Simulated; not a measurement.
## Sensitivity of the gradients in SrY₂S₄ to the input

Cell: a computed structure from the Materials Project (it need not be an observed phase), atoms as given.

```cif
data_SrY2S4
_symmetry_space_group_name_H-M 'I-42d'
_symmetry_Int_Tables_number 122
_cell_length_a 8.5481
_cell_length_b 8.5481
_cell_length_c 8.5261
_cell_angle_alpha 90.000
_cell_angle_beta 90.000
_cell_angle_gamma 90.000
loop_
_atom_site_label
_atom_site_type_symbol
_atom_site_symmetry_multiplicity
_atom_site_Wyckoff_symbol
_atom_site_fract_x
_atom_site_fract_y
_atom_site_fract_z
Sr Sr 4 b 0.5000 0.0000 0.2500
Y Y 8 d 0.1202 0.2500 0.1250
S S 16 e 0.0725 0.1735 0.8156
```

One atom of each set is listed; the run and its k-mesh use a cell of 14 atoms with edges of 7.40, 7.40, 7.40 Å.

Reference run. Level of theory: DFT, PBE, plane waves and PAW, scalar-relativistic, 420 eV cutoff, Γ-centred 5×5×5 k-points, Fermi–Dirac smearing 0.02 eV.

Question: The input is changed as follows: `crystal.lattice`: [[-4.274029, 4.274029, 4.263064], [4.274029, -4.274029, 4.263064], [4.274029, 4.274029, -4.263064]] → [[-2.9918203, 2.9918203, 2.9841448], [2.9918203, -2.9918203, 2.9841448], [2.9918203, 2.9918203, -2.9841448]]; `scf.max_iter`: not typed → 80. What happens to V_zz (10²¹ V/m²) and η?

Answer: 

| site | V_zz reference | η reference | V_zz changed | η changed |
| --- | --- | --- | --- | --- |
| Sr | 3.25 | 0.00 | -13.45 | 0.00 |
| Y | 6.88 | 0.49 | -8.79 | 0.61 |
| S | 2.45 | 0.68 | -2.81 | 0.63 |

The largest change of V_zz is on Sr, from 3.25 to -13.45. V_zz changes sign on Y (same axis), Sr (same axis), S (axis turned by 14°). At these positions the changed run has forces up to 8.9 eV/Å, so its atoms aren't at their own equilibrium. Its pressure is 598 GPa, against 0 GPa in the reference run. The gap closes in the changed run, so its gradients also hang on the k-mesh and the smearing. SCF iterations: 7 and 7. The changed input holds a lattice far too small, so its numbers aren't properties of the crystal.

On the reference run: Without spin–orbit coupling (the program notes it for Sr and Y) the gradients can shift by some per cent, and by up to a factor of two, as the program warns.

Time and hardware: of two timed runs behind this (inputs of 14 atoms), the shorter needed 22 s of wall time and the longer 52 s, on one thread of Intel Xeon Platinum 8259CL (Skylake/Cascade Lake). Launch command: `dft run input.yaml --threads 1 --pin off --max-ram 2560MiB --backend cpu --events-out ev --progress --plain --runs-dir out`. The hosts were shared with other jobs. The program was a development build.
